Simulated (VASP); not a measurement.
## Nb4GaSe8: relaxation of cell and atoms with LDA

Crystal: Nb4GaSe8.

```
Nb Ga Se
1.0
     0.00000    5.21000    5.21000
     5.21000    0.00000    5.21000
     5.21000    5.21000    0.00000
Nb Ga Se
4 1 8
Direct
  0.39690 0.39690 0.39690
  0.80930 0.39690 0.39690
  0.39690 0.39690 0.80930
  0.39690 0.80930 0.39690
  0.00000 0.00000 0.00000
  0.63570 0.63570 0.63570
  0.09290 0.63570 0.63570
  0.63570 0.63570 0.09290
  0.63570 0.09290 0.63570
  0.13440 0.13440 0.13440
  0.59680 0.13440 0.13440
  0.13440 0.13440 0.59680
  0.13440 0.59680 0.13440
```

| Item | Value |
| --- | --- |
| Program | VASP 6.6.1 |
| Task | relaxation of cell and atoms |
| Functional | LDA |
| Potentials or basis | VASP PAW LDA potentials, release 64 (Nb_sv, Ga_d, Se) |
| Cutoff | 600 eV |
| k mesh | 6 × 6 × 6 |
| Occupations | methfessel-paxton, width 0.1 eV |
| Spin | no spin polarisation |
| Further INCAR settings | ALGO = Normal; EDIFF = 1e-06; IBRION = 2; EDIFFG = -0.01; NSW = 90; ISIF = 3 |

```yaml
Relaxed_volume: 20.92 Å³/atom
Relaxed_cell: a = 7.272 Å, b = 7.272 Å, c = 7.272 Å, α = 60.00°, β = 60.00°, γ = 60.00°
Space_group_after_relaxing_to_0.05_Å: F-43m (No. 216)
Energy_gained_by_relaxing: 9.9 meV/atom
Ionic_steps: 10
Pressure_after_relaxing: 0.0 GPa
Band_gap_on_the_k_mesh: none (metal or under the smearing width)
```

The path:
```tsv
step	energy change (eV)	largest force (eV/Å)	pressure (GPa)	volume (Å³)
1	0.0000	0.3547	-3.78	282.84
2	0.1359	1.3108	6.08	262.35
3	-0.1126	0.2640	-0.19	274.33
4	-0.1126	0.2778	-0.11	274.16
5	-0.1266	0.1221	-0.01	272.62
6	-0.1273	0.0974	0.03	272.16
7	-0.1291	0.0361	-0.07	272.15
8	-0.1292	0.0180	-0.10	272.14
9	-0.1290	0.0305	0.14	271.62
10	-0.1292	0.0016	-0.01	271.94
```

Final structure:
```yaml
crystal:
  lattice:
    - [0.00000, 5.14221, 5.14221]
    - [5.14221, 0.00000, 5.14221]
    - [5.14221, 5.14221, 0.00000]
  atoms:
    - { symbol: Nb, position: [0.39676, 0.39676, 0.39676] }
    - { symbol: Nb, position: [0.80971, 0.39676, 0.39676] }
    - { symbol: Nb, position: [0.39676, 0.39676, 0.80971] }
    - { symbol: Nb, position: [0.39676, 0.80971, 0.39676] }
    - { symbol: Ga, position: [0.00000, 0.00000, 0.00000] }
    - { symbol: Se, position: [0.63646, 0.63646, 0.63646] }
    - { symbol: Se, position: [0.09061, 0.63646, 0.63646] }
    - { symbol: Se, position: [0.63646, 0.63646, 0.09061] }
    - { symbol: Se, position: [0.63646, 0.09061, 0.63646] }
    - { symbol: Se, position: [0.13515, 0.13515, 0.13515] }
    - { symbol: Se, position: [0.59455, 0.13515, 0.13515] }
    - { symbol: Se, position: [0.13515, 0.13515, 0.59455] }
    - { symbol: Se, position: [0.13515, 0.59455, 0.13515] }
```

Levels at points of the mesh, in eV from the Fermi level:
| k point | band 55 | band 56 | band 57 | band 58 | band 59 | band 60 |
| --- | --- | --- | --- | --- | --- | --- |
| (0.00, 0.00, 0.00) | -0.97 | -0.97 | 0.07 | 0.07 | 0.07 | 0.75 |
| (0.50, 0.00, 0.00) | -0.69 | -0.69 | 0.13 | 0.18 | 0.18 | 0.93 |
| (0.50, 0.50, 0.00) | -0.52 | -0.48 | -0.29 | 0.35 | 0.35 | 1.35 |

It took 25 min on 4 MPI ranks on Intel(R) Xeon(R) Platinum 8488C (Sapphire Rapids), with other jobs on the host, peak memory 0.62 GiB a rank.

LDA usually gives volumes a few per cent too small. Zero-point motion and thermal expansion aren't in these numbers.
